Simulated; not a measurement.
How much do the gradients of Rb4CdBr6 depend on the method?

Cell: a computed structure from the Materials Project (it need not be an observed phase).

```
CELL_PARAMETERS angstrom
6.55653 3.78541 5.44816
-6.55653 3.78541 5.44816
0.00000 -7.57082 5.44816
ATOMIC_POSITIONS crystal
Rb 0.37202 0.12798 0.75000
Rb 0.75000 0.37202 0.12798
Rb 0.12798 0.75000 0.37202
Rb 0.62798 0.87202 0.25000
Rb 0.25000 0.62798 0.87202
Rb 0.87202 0.25000 0.62798
Rb 0.75000 0.75000 0.75000
Rb 0.25000 0.25000 0.25000
Cd 0.50000 0.50000 0.50000
Cd 0.00000 0.00000 0.00000
Br 0.43025 0.55903 0.21133
Br 0.21133 0.43025 0.55903
Br 0.55903 0.21133 0.43025
Br 0.94097 0.06975 0.28867
Br 0.28867 0.94097 0.06975
Br 0.06975 0.28867 0.94097
Br 0.56975 0.44097 0.78867
Br 0.78867 0.56975 0.44097
Br 0.44097 0.78867 0.56975
Br 0.05903 0.93025 0.71133
Br 0.93025 0.71133 0.05903
Br 0.71133 0.05903 0.93025
```

Sites (sets of like atoms) are named by element and the number of their first atom in this list.

First run. All values are calculated (DFT, PBE, plane waves and PAW, scalar-relativistic, 420 eV cutoff, Γ-centred 3×3×3 k-points, Fermi–Dirac smearing 0.02 eV), not measured.

```
site  atom  V_zz (10²¹ V/m²)     η
 Rb1     1             -2.39  0.14
 Rb7     7             -4.55  0.00
  Cd     9             -0.12  0.00
  Br    11             14.91  0.13
```

Second run. The same atoms and settings, except that the functional is r2SCAN and the cutoff is 500 eV.

Task: Given the first result, estimate the second.

Result: 

```csv
site,atom,V_zz,η,change of V_zz
Rb1,1,-2.42,0.13,-0.03
Rb7,7,-4.63,0.00,-0.08
Cd,9,-0.11,0.00,+0.01
Br,11,13.92,0.16,-0.99
```

The largest change of V_zz is on Br, from 14.91 to 13.92. In per cent, |V_zz| changes by +1 to +2 on Rb, -7 on Br (all sites that start above 0.5).

Without spin–orbit coupling (the program notes it for Cd and Rb) the gradients can shift by some per cent, and by up to a factor of two, as the program warns.

Run times: of two timed runs behind this (inputs of 22 atoms), the shorter took 36 s of wall time and the longer 69 s, on one thread of Intel Xeon 6975P-C (Granite Rapids). Launch command: `dft run input.yaml --threads 1 --pin off --max-ram 2560MiB --backend cpu --events-out ev --progress --plain --runs-dir out`. The hosts were shared, so the times are rough. The program was a development build.
